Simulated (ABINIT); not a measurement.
# InP (F-43m) in ABINIT: notebook

The runs below take InP through band structure, equation of state, with PBE, PBEsol, BLYP.

All numbers are computed with ABINIT 10.8.3 (patched build); they aren't measurements. Logs are shortened: lines on timing, memory, paths and dates and some standing lists are left out, and cuts for length are marked. The log counts tension as positive stress, the text compression.

**What was measured.**

A printed reference work, data compilation reports, for a bulk crystal of InP at 1.6 K: band gap 1.4236 eV (direct).

The runs below are set against these values where they give the same quantity.

## 1. The structure

It takes space group F-43m (No. 216, cubic). Conventional cell: a = 5.861 Å, b = 5.861 Å, c = 5.861 Å, α = 90.00°, β = 90.00°, γ = 90.00°. Around In (site symmetry -43m) lie 4 P at 2.54 Å. P (site symmetry -43m) is surrounded by 4 In at 2.54 Å.

## 2. Band structure, PBE

run.abi reads:

```
ndtset 2

pp_dirpath "./"
pseudos "In_ONCV_PBE-1.2.upf, P_ONCV_PBE-1.2.upf"

acell 7.83169184 7.83169184 7.83169184
rprim
     0.0000000000     0.7071067812     0.7071067812
     0.7071067812     0.0000000000     0.7071067812
     0.7071067812     0.7071067812     0.0000000000
ntypat 2
znucl 49 15
natom 2
typat 1 2
xred
     0.0000000000     0.0000000000     0.0000000000
     0.7500000000     0.7500000000     0.7500000000

ecut 35.0

ixc 11

occopt 3
tsmear 0.00183747

nstep 100

iomode 3
prtwf 0
prteig 0
prtebands 0
enunit 1
prtden1 1

kptopt1 1
ngkpt1 8 8 8
nshiftk1 1
shiftk1 0.0 0.0 0.0
nband1 13
tolvrs1 1.0e-10

iscf2 -2
getden2 1
nband2 17
nbdbuf2 2
tolwfr2 1.0e-12
kptopt2 -9
ndivsm2 5
prteig2 1
kptbounds2
     0.0000000000     0.0000000000     0.0000000000
     0.5000000000     0.0000000000     0.5000000000
     0.5000000000     0.2500000000     0.7500000000
     0.3750000000     0.3750000000     0.7500000000
     0.0000000000     0.0000000000     0.0000000000
     0.5000000000     0.5000000000     0.5000000000
     0.6250000000     0.2500000000     0.6250000000
     0.5000000000     0.2500000000     0.7500000000
     0.5000000000     0.5000000000     0.5000000000
     0.3750000000     0.3750000000     0.7500000000
```

Potentials or basis: SG15 NC PBE v1.2.

The run is started by

```sh
$ abinit run.abi > log 2>&1
```

run.abo:

```text
.Version 10.8.3 of ABINIT
 DATASET    1 : space group F-4 3 m (#216); Bravais cF (face-center cubic)
================================================================================
 Values of the parameters that define the memory need for DATASET  1.
     intxc =       0    ionmov =       0      iscf =       7    lmnmax =       6
     lnmax =       6     mgfft =      45  mpssoang =       3    mqgrid =    3001
     natom =       2  nloc_mem =       1    nspden =       1   nspinor =       1
    nsppol =       1      nsym =      24    n1xccc =       0    ntypat =       2
    occopt =       3   xclevel =       2
       mpw =        3380          nfft =       91125          nkpt =          29
================================================================================
================================================================================

 DATASET    2 : space group F-4 3 m (#216); Bravais cF (face-center cubic)
================================================================================
 Values of the parameters that define the memory need for DATASET  2.
     intxc =       0    ionmov =       0      iscf =      -2    lmnmax =       6
     lnmax =       6     mgfft =      45  mpssoang =       3    mqgrid =    3001
     natom =       2  nloc_mem =       1    nspden =       1   nspinor =       1
    nsppol =       1      nsym =      24    n1xccc =       0    ntypat =       2
    occopt =       3   xclevel =       2
       mpw =        3389          nfft =       91125          nkpt =          87
================================================================================
================================================================================

--------------------------------------------------------------------------------
------------- Echo of variables that govern the present computation ------------
--------------------------------------------------------------------------------
 -outvars: echo values of preprocessed input variables --------
            acell      7.8316918400E+00  7.8316918400E+00  7.8316918400E+00 Bohr
              amu      1.14820000E+02  3.09737620E+01
             ecut      3.50000000E+01 Hartree
           enunit           1
           getden1          0
           getden2          1
             iscf1          7
             iscf2         -2
                       outvar_i_n : Printing only first  50 k-points.
              ixc          11
           jdtset        1    2
                       outvar_i_n : Printing only first  50 k-points.
           kptopt1          1
           kptopt2         -9
         kptrlatt        8    0    0      0    8    0      0    0    8
          kptrlen1     6.26535347E+01
          kptrlen2     3.00000000E+01
            natom           2
            nband1         13
            nband2         17
           nbdbuf1          0
           nbdbuf2          2
           ndtset           2
           ndivsm1          0
           ndivsm2          5
            ngfft          45      45      45
             nkpt1         29
             nkpt2         87
            nstep         100
             nsym          24
           ntypat           2
           occopt           3
        prtebands           0
           prteig1          0
           prteig2          1
            prtwf           0
            rprim      0.0000000000E+00  7.0710678120E-01  7.0710678120E-01
                       7.0710678120E-01  0.0000000000E+00  7.0710678120E-01
                       7.0710678120E-01  7.0710678120E-01  0.0000000000E+00
           shiftk1     0.00000000E+00  0.00000000E+00  0.00000000E+00
           shiftk2     5.00000000E-01  5.00000000E-01  5.00000000E-01
          spgroup         216
           tolvrs1     1.00000000E-10
           tolvrs2     0.00000000E+00
           tolwfr1     0.00000000E+00
           tolwfr2     1.00000000E-12
           tsmear      1.83747000E-03 Hartree
            typat      1  2
                       outvars : Printing only first  50 k-points.
           xangst      0.0000000000E+00  0.0000000000E+00  0.0000000000E+00
                       4.3957499971E+00  4.3957499971E+00  4.3957499971E+00
            xcart      0.0000000000E+00  0.0000000000E+00  0.0000000000E+00
                       8.3067636125E+00  8.3067636125E+00  8.3067636125E+00
             xred      0.0000000000E+00  0.0000000000E+00  0.0000000000E+00
                       7.5000000000E-01  7.5000000000E-01  7.5000000000E-01
[... 195 lines left out ...]
 Non-SCF case, kpt    1 (  0.00000  0.00000  0.00000), residuals and eigenvalues=
  5.10E-13  4.43E-13  2.44E-13  8.10E-13  4.53E-13  3.48E-13  1.57E-13  1.68E-13
  6.84E-13  4.83E-13  3.14E-13  3.64E-13  5.14E-13  8.70E-13  9.87E-13  1.16E-12
  9.64E-13
 -3.2588E-01 -3.2588E-01 -3.2588E-01 -3.2026E-01 -3.2026E-01 -2.2543E-01
  1.9776E-01  1.9776E-01  1.9776E-01  2.2399E-01  3.4855E-01  3.4855E-01
  3.4855E-01  5.1322E-01  5.4446E-01  5.4446E-01  6.1111E-01
 Non-SCF case, kpt    2 (  0.03571  0.00000  0.03571), residuals and eigenvalues=
  8.33E-13  8.95E-13  4.82E-13  1.81E-13  3.03E-13  7.09E-13  3.32E-13  7.01E-13
  3.27E-13  8.50E-13  9.63E-13  4.32E-13  3.66E-13  7.11E-13  2.71E-13  7.85E-13
  2.99E-06
 -3.2599E-01 -3.2584E-01 -3.2584E-01 -3.2027E-01 -3.2024E-01 -2.2471E-01
  1.8718E-01  1.9592E-01  1.9592E-01  2.3450E-01  3.4610E-01  3.5104E-01
  3.5104E-01  5.1726E-01  5.3574E-01  5.4491E-01  6.1270E-01
[... 581 lines left out ...]
 Non-SCF case, kpt   86 (  0.38889  0.38889  0.72222), residuals and eigenvalues=
  2.16E-13  2.01E-13  4.72E-13  4.18E-13  8.58E-13  4.75E-13  4.56E-13  3.02E-13
  4.31E-13  6.86E-13  5.94E-13  6.13E-13  5.23E-13  3.85E-13  8.42E-13  3.80E-07
  4.95E-05
 -3.3134E-01 -3.2339E-01 -3.2276E-01 -3.2107E-01 -3.1961E-01 -1.4060E-01
 -6.6099E-03  7.5715E-02  1.3015E-01  2.8811E-01  3.7060E-01  4.6335E-01
  4.6365E-01  5.0108E-01  5.5605E-01  6.7448E-01  7.1187E-01
 Non-SCF case, kpt   87 (  0.37500  0.37500  0.75000), residuals and eigenvalues=
  4.44E-13  4.05E-13  3.76E-13  5.41E-13  5.76E-13  9.35E-13  2.66E-13  6.95E-13
  9.24E-13  4.07E-13  7.13E-13  7.69E-13  6.10E-13  8.33E-13  3.50E-13  2.24E-09
  2.42E-05
 -3.3154E-01 -3.2321E-01 -3.2261E-01 -3.2123E-01 -3.1952E-01 -1.3878E-01
 -8.1808E-03  7.6554E-02  1.2672E-01  2.8471E-01  3.5949E-01  4.7468E-01
  4.7545E-01  5.0154E-01  5.6172E-01  6.7277E-01  7.0935E-01

--- !ResultsGS
iteration_state: {dtset: 2, }
comment   : Summary of ground state results
lattice_vectors:
- [  0.0000000,   5.5378424,   5.5378424, ]
- [  5.5378424,   0.0000000,   5.5378424, ]
- [  5.5378424,   5.5378424,   0.0000000, ]
lattice_lengths: [   7.83169,    7.83169,    7.83169, ]
lattice_angles: [ 60.000,  60.000,  60.000, ] # degrees, (23, 13, 12)
lattice_volume:   3.3966576E+02
convergence: {deltae:  0.000E+00, res2:  0.000E+00, residm:  9.999E-13, diffor:  0.000E+00, }
etotal    :  -5.89068231E+01
entropy   :   0.00000000E+00
fermie    :   2.12029326E-01
cartesian_stress_tensor: null
pressure_GPa: null
xred      :
- [  0.0000E+00,   0.0000E+00,   0.0000E+00, In]
- [  7.5000E-01,   7.5000E-01,   7.5000E-01,  P]
cartesian_forces: null
force_length_stats: {min: null, max: null, mean: null, }
...

 Integrated electronic density in atomic spheres:
 ------------------------------------------------
 Atom  Sphere_radius  Integrated_density
    1        2.00000          9.88189709
    2        2.00000          2.75792615
================================================================================

 ----iterations are completed or convergence reached----

 Mean square residual over all n,k,spin=   58.224E-14; max=  99.991E-14
 reduced coordinates (array xred) for    2 atoms
       0.000000000000      0.000000000000      0.000000000000
       0.750000000000      0.750000000000      0.750000000000

 cartesian coordinates (angstrom) at end:
    1      0.00000000000000     0.00000000000000     0.00000000000000
    2      4.39574999711065     4.39574999711065     4.39574999711065
 length scales=  7.831691840000  7.831691840000  7.831691840000 bohr
              =  4.144352841731  4.144352841731  4.144352841731 angstroms
 Eigenvalues (   eV  ) for nkpt=  87  k points:
 kpt#   1, nband= 17, wtk=  1.00000, kpt=  0.0000  0.0000  0.0000 (reduced coord)
  -8.86768   -8.86768   -8.86768   -8.71462   -8.71462   -6.13437    5.38140    5.38140
   5.38140    6.09510    9.48447    9.48447    9.48447   13.96544   14.81553   14.81553
  16.62909
 kpt#   2, nband= 17, wtk=  1.00000, kpt=  0.0357  0.0000  0.0357 (reduced coord)
  -8.87054   -8.86645   -8.86645   -8.71509   -8.71419   -6.11475    5.09344    5.33119
   5.33119    6.38097    9.41785    9.55234    9.55234   14.07523   14.57833   14.82780
  16.67229
 kpt#   3, nband= 17, wtk=  1.00000, kpt=  0.0714  0.0000  0.0714 (reduced coord)
  -8.87882   -8.86279   -8.86279   -8.71653   -8.71291   -6.05624    4.60811    5.19108
   5.19108    6.85666    9.23740    9.74558    9.74558   14.04203   14.40705   14.86445
  16.80078
 kpt#   4, nband= 17, wtk=  1.00000, kpt=  0.1071  0.0000  0.1071 (reduced coord)
  -8.89177   -8.85687   -8.85687   -8.71897   -8.71085   -5.95988    4.09495    4.98576
   4.98576    7.34140    8.98558   10.03975   10.03975   13.46999   14.87726   14.92506
  17.01657
 kpt#   5, nband= 17, wtk=  1.00000, kpt=  0.1429  0.0000  0.1429 (reduced coord)
[... 317 lines left out ...]
   3.79116    8.05144   10.21328   11.79101   12.13064   14.13721   15.17485   17.38627
  18.40642
 kpt#  85, nband= 17, wtk=  1.00000, kpt=  0.4028  0.4028  0.6944 (reduced coord)
  -9.00977   -8.80546   -8.78878   -8.73147   -8.69915   -3.91195   -0.14373    2.15513
   3.65781    7.94926   10.26408   12.21676   12.25034   13.85445   15.10570   18.00959
  18.82973
 kpt#  86, nband= 17, wtk=  1.00000, kpt=  0.3889  0.3889  0.7222 (reduced coord)
  -9.01616   -8.79990   -8.78287   -8.73669   -8.69709   -3.82590   -0.17986    2.06031
   3.54158    7.83989   10.08448   12.60828   12.61646   13.63512   15.13076   18.35346
  19.37106
 kpt#  87, nband= 17, wtk=  1.00000, kpt=  0.3750  0.3750  0.7500 (reduced coord)
  -9.02163   -8.79502   -8.77880   -8.74115   -8.69455   -3.77632   -0.22261    2.08315
   3.44818    7.74732    9.78234   12.91670   12.93755   13.64759   15.28530   18.30692
  19.30241

== END DATASET(S) ==============================================================
================================================================================

 -outvars: echo values of variables after computation  --------
            acell      7.8316918400E+00  7.8316918400E+00  7.8316918400E+00 Bohr
           etotal1    -5.8906823114E+01
            fcart1    -0.0000000000E+00 -0.0000000000E+00 -0.0000000000E+00
                      -0.0000000000E+00 -0.0000000000E+00 -0.0000000000E+00
            rprim      0.0000000000E+00  7.0710678120E-01  7.0710678120E-01
                       7.0710678120E-01  0.0000000000E+00  7.0710678120E-01
                       7.0710678120E-01  7.0710678120E-01  0.0000000000E+00
           strten1    -1.1853859103E-04 -1.1853859103E-04 -1.1853859103E-04
                       0.0000000000E+00  0.0000000000E+00  0.0000000000E+00
           xangst      0.0000000000E+00  0.0000000000E+00  0.0000000000E+00
                       4.3957499971E+00  4.3957499971E+00  4.3957499971E+00
             xred      0.0000000000E+00  0.0000000000E+00  0.0000000000E+00
                       7.5000000000E-01  7.5000000000E-01  7.5000000000E-01
 Calculation completed.
```

Run time: 2.4 min. Hardware: 1 thread of Arm Neoverse V1, shared host; peak memory 0.15 GiB.

What came out:

```yaml
Free_energy: -1602.9363 eV
Pressure: 3.5 GPa
Band_gap_on_the_k_mesh: 0.71 eV, direct
Band_gap_along_the_path: 0.71 eV, direct
Valence_electrons_inside_the_program's_atomic_spheres: In 9.88; P 2.76
```

Levels at the corners of the path, in eV from the valence-band top:
```tsv
point	band 5	band 6	band 7	band 8	band 9	band 10	band 11	band 12	band 13	band 14
Γ	-14.10	-11.52	0.00	0.00	0.00	0.71	4.10	4.10	4.10	8.58
X	-14.06	-9.15	-5.75	-2.31	-2.31	1.77	2.27	9.24	9.60	9.60
W	-14.08	-9.07	-5.60	-2.95	-2.90	4.30	4.39	5.58	6.22	10.19
K	-14.08	-9.16	-5.60	-3.30	-1.93	2.37	4.40	7.54	7.56	8.27
Γ	-14.10	-11.52	0.00	0.00	0.00	0.71	4.10	4.10	4.10	8.58
L	-14.08	-9.80	-5.73	-0.97	-0.97	1.50	4.82	4.82	7.13	9.50
U	-14.08	-9.16	-5.60	-3.30	-1.93	2.37	4.40	7.54	7.56	8.27
W	-14.08	-9.07	-5.60	-2.95	-2.90	4.30	4.39	5.58	6.22	10.19
L	-14.08	-9.80	-5.73	-0.97	-0.97	1.50	4.82	4.82	7.13	9.50
K	-14.08	-9.16	-5.60	-3.30	-1.93	2.37	4.40	7.54	7.56	8.27
```

Caveat: spin-orbit coupling is left out, which moves the levels of the heavy elements.

## 3. Band structure, PBEsol

run.abi, as its differences from that of step 2:

```diff
@@ -3,3 +3,3 @@
 pp_dirpath "./"
-pseudos "In_ONCV_PBE-1.2.upf, P_ONCV_PBE-1.2.upf"
+pseudos "In.GGA_PBE-JTH_sp.xml, P.GGA_PBE-JTH.xml"
 
@@ -18,8 +18,9 @@
 
-ecut 35.0
+ecut 544.227725 eV
+pawecutdg 40.0
 
-ixc 11
+ixc -116133
 
 occopt 3
-tsmear 0.00183747
+tsmear 0.05 eV
 
@@ -31,3 +32,3 @@
 prtebands 0
-enunit 1
+enunit 2
 prtden1 1
@@ -38,4 +39,4 @@
 shiftk1 0.0 0.0 0.0
-nband1 13
-tolvrs1 1.0e-10
+nband1 8
+tolvrs1 1.0e-9
 
@@ -43,3 +44,3 @@
 getden2 1
-nband2 17
+nband2 12
 nbdbuf2 2
@@ -47,4 +48,5 @@
 kptopt2 -9
-ndivsm2 5
+ndivsm2 8
 prteig2 1
+prtvol2 -3
 kptbounds2
```

Potentials or basis: JTH PAW PBE v2.0 sp.

The run is started by

```sh
$ abinit run.abi > log 2>&1
```

Run time: 47 s. Hardware: 1 thread of Arm Neoverse V1, shared host; peak memory 0.15 GiB.

It converged, with:

* Free energy: -238.1794 eV
* Band gap on the k mesh: 0.72 eV, direct
* Valence electrons inside the program's atomic spheres: In 2.40; P 1.58

Levels at the corners of the path, in eV from the valence-band top:
```
point  band 1  band 2  band 3  band 4  band 5  band 6  band 7  band 8  band 9
    Γ  -11.54    0.00    0.00    0.00    0.72    4.07    4.07    4.07    8.42
    X   -9.36   -5.79   -2.34   -2.34    1.65    2.20    9.23    9.57    9.57
    W   -9.31   -5.61   -3.03   -2.95    4.25    4.43    5.55    6.12   10.07
    K   -9.39   -5.63   -3.37   -1.96    2.28    4.39    7.50    7.55    8.18
    Γ  -11.54    0.00    0.00    0.00    0.72    4.07    4.07    4.07    8.42
    L  -10.00   -5.77   -0.98   -0.98    1.47    4.77    4.77    7.04    9.44
    U   -9.39   -5.63   -3.37   -1.96    2.28    4.39    7.50    7.55    8.18
    W   -9.31   -5.61   -3.03   -2.95    4.25    4.43    5.55    6.12   10.07
    L  -10.00   -5.77   -0.98   -0.98    1.47    4.77    4.77    7.04    9.44
    K   -9.39   -5.63   -3.37   -1.96    2.28    4.39    7.50    7.55    8.18
```

Caveat: the cutoff is too short for stress, so the log's stress isn't used; the PAW data sets were made with another functional, which shifts forces and pressure a little; spin-orbit coupling is left out, which moves the levels of the heavy elements; this set keeps more shells in the core, which shifts pressures and gaps.

## 4. Equation of state, BLYP

run.abi reads:

```
# Datasets: one volume each
ndtset 7
getwfk -1
scalecart1 3*0.9795861087
scalecart2 3*0.9864848297
scalecart3 3*0.9932883884
scalecart4 3*1.0000000000
scalecart5 3*1.0066227096
scalecart6 3*1.0131594038
scalecart7 3*1.0196128224

# Pseudopotentials
pp_dirpath "./"
pseudos "In.GGA_PBE-JTH_sp.xml, P.GGA_PBE-JTH.xml"

# Structure
acell 3*1.0
rprim
     0.0000000000     5.5378424082     5.5378424082
     5.5378424082     0.0000000000     5.5378424082
     5.5378424082     5.5378424082     0.0000000000
ntypat 2
znucl 49 15
natom 2
typat 1 2
xred
     0.0000000000     0.0000000000     0.0000000000
     0.7500000000     0.7500000000     0.7500000000

# Plane-wave basis
ecut 20.0
pawecutdg 40.0

# k points
kptopt 1
ngkpt 8 8 8
nshiftk 1
shiftk 0.0 0.0 0.0

# Exchange and correlation
ixc -106131

# Bands and occupations
nband 8
occopt 3
tsmear 0.05 eV

# SCF cycle
nstep 100
tolvrs 1.0e-9

# Output
iomode 3
prtwf 1
prtden 0
prteig 0
prtebands 0
```

The run is started by

```sh
$ abinit run.abi > log 2>&1
```

Wall time 73 s (1 thread of Arm Neoverse V1, shared host); peak memory 0.16 GiB.

Results (log left out):

```
Equilibrium volume : 28.68 Å³/atom (rough: see the caveat)
Bulk modulus       : 51 GPa (rough)
```

Energy against volume, from the lowest point:
```tsv
volume (Å³/atom)	energy (meV/atom)
23.657	178.20
24.160	132.76
24.663	94.52
25.167	62.74
25.670	36.77
26.173	16.03
26.677	0.00
```

Caveat: the cutoff is too short for stress, so the log's stress isn't used; pressures at fixed basis lie under the slope of the energies; the minimum lies near or beyond the end of the volumes run; the PAW data sets were made with another functional, which shifts forces and pressure a little; this set keeps more shells in the core, which shifts pressures and gaps.

## 5. The runs side by side

| task | level | potentials or basis | cutoff (eV) | fine-grid cutoff | gap on the mesh (eV) |
| --- | --- | --- | --- | --- | --- |
| band structure | PBE | SG15 NC PBE v1.2 | 952 | - | 0.71 |
| band structure | PBEsol | JTH PAW PBE v2.0 sp | 544 | 1088.46 eV | 0.72 |
| equation of state | BLYP | JTH PAW PBE v2.0 sp | 544 | 1088.46 eV | - |

Alike in all rows: no spin polarisation; cell as given; k mesh 8 × 8 × 8; smearing fermi-dirac 0.05 eV.

Caveats: spin-orbit coupling is left out, which moves the levels of the heavy elements (some runs); the PAW data sets were made with another functional, which shifts forces and pressure a little (some runs); this set keeps more shells in the core, which shifts pressures and gaps (some runs); pressures at fixed basis lie under the slope of the energies (some runs); the minimum lies near or beyond the end of the volumes run (some runs).

Total energies depend on the potentials used, so only differences within one code and one set of settings carry meaning.

## 6. How close it comes

Step 2. Against the measured gap of InP, 1.4236 eV (direct; 1.6 K; a printed reference work, data compilation), the calculated 0.71 eV is off by -0.71 eV. Spin-orbit coupling on In is left out. The value is that of PBE, without temperature or zero-point motion. Semilocal functionals fall short of measured gaps as a rule.

Step 3. A measured gap of InP is 1.4236 eV (direct; 1.6 K; a printed reference work, data compilation); the calculated 0.72 eV misses it by -0.71 eV. Spin-orbit coupling on In is left out. The value is that of PBEsol, without temperature or zero-point motion. Semilocal functionals fall short of measured gaps as a rule.
